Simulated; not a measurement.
## Polymorphs of CO₂

The calculation used DFT PBE, scalar-relativistic, plane waves, PAW. Settings: cutoff 420 eV, Γ-centred meshes no coarser than 0.19 Å⁻¹ for metals and 0.3 Å⁻¹ for insulators (2π included), Gaussian smearing.

Temperature and zero-point effects are left out. Larger cells and other orderings weren't all tried, so the list isn't exhaustive. The k mesh leaves about 4 meV/atom of noise in metals. Weakly bound directions are ill-defined at this level, which has no dispersion term (CO2 Pa-3, CO2 P4_2/mnm, CO2 Cmce, CO2 P-1, CO2 P4_2/nmc). No run with spin kept a moment.

| # | started from | space group | atoms | V (Å³/atom) | ΔE (meV/atom) | gap on mesh (eV) | rattle test |
| --- | --- | --- | --- | --- | --- | --- | --- |
| 1 | database cell | Pa-3 (No. 205) | 12 | 18.3 | 0 | 6.64 | - |
| 2 | database cell | P4_2/mnm (No. 136) | 6 | 19.0 | 4 | 6.52 | - |
| 3 | database cell | Cmce (No. 64) | 6 | 19.0 | 4 | 6.48 | - |
| 4 | a rattled cell | P-1 (No. 2) | 6 | 19.9 | 6 | 6.51 | - |
| 5 | quartz type | P3_121 (No. 152) | 9 | 7.4 | 661 | 6.14 | - |
| 6 | tetragonal zirconia type, changed | P4_2/nmc (No. 137) | 6 | 9.5 | 717 | 3.93 | returns |
| 7 | Cu2Sb type, changed | P4/nmm (No. 129) | 6 | 11.8 | 1398 | 0.00 | falls lower |
| 8 | cadmium chloride type, changed | R-3m (No. 166) | 3 | 9.0 | 1801 | 4.60 | - |
| 9 | anti-cuprite type | Pn-3m (No. 224) | 6 | 6.0 | 1875 | 1.23 | - |
| 10 | fluorite type | Fm-3m (No. 225) | 3 | 7.6 | 3697 | 0.00 | - |
| 11 | cubic Laves (C15) type | Fd-3m (No. 227) | 6 | 8.7 | 4748 | 0.00 | - |

The first two are tied within the noise. The first: Space group Pa-3 (No. 205), cubic, a = 6.037 Å. Around C lie 2 O at 1.17 Å; around O lie 1 C at 1.17 Å. Its energy against the elements is -1.350 eV/atom. Formation energies are uncorrected and refer to the lowest elemental structures computed at the same level (O₂ as a molecule).

```cif
data_structure
_symmetry_space_group_name_H-M 'Pa-3'
_symmetry_Int_Tables_number 205
_cell_length_a 6.0375
_cell_length_b 6.0375
_cell_length_c 6.0375
_cell_angle_alpha 90.000
_cell_angle_beta 90.000
_cell_angle_gamma 90.000
_cell_volume 220.07
loop_
_atom_site_label
_atom_site_type_symbol
_atom_site_symmetry_multiplicity
_atom_site_Wyckoff_symbol
_atom_site_fract_x
_atom_site_fract_y
_atom_site_fract_z
_atom_site_occupancy
C1 C 4 a 0.00000 0.00000 0.00000 1
O1 O 8 c 0.11185 0.11185 0.11185 1
```

The second: Space group P4_2/mnm (No. 136), tetragonal, a = 4.753 Å, c = 5.033 Å. C is coordinated by 2 O at 1.17 Å; O has 1 C at 1.17 Å.

Run times: 15 of the runs behind this (inputs of 2 to 12 atoms) took 2.5 s to 2 min of wall time each (median 29 s), on one thread of Intel Xeon 6975P-C (Granite Rapids) or Intel Xeon Platinum 8488C (Sapphire Rapids), where recorded. Among them: PBE cell relaxation (12 runs, 2 to 12 atoms), 3.2 s to 2 min each; PBE relaxation (2 atoms), 87 s. Launch command of the longest: `dft run input.yaml --threads 1 --pin off --max-ram 2560MiB --backend cpu --events-out ev --progress --plain --runs-dir out`. This isn't a like-for-like benchmark. Some hosts were shared with other jobs. The program was a development build.
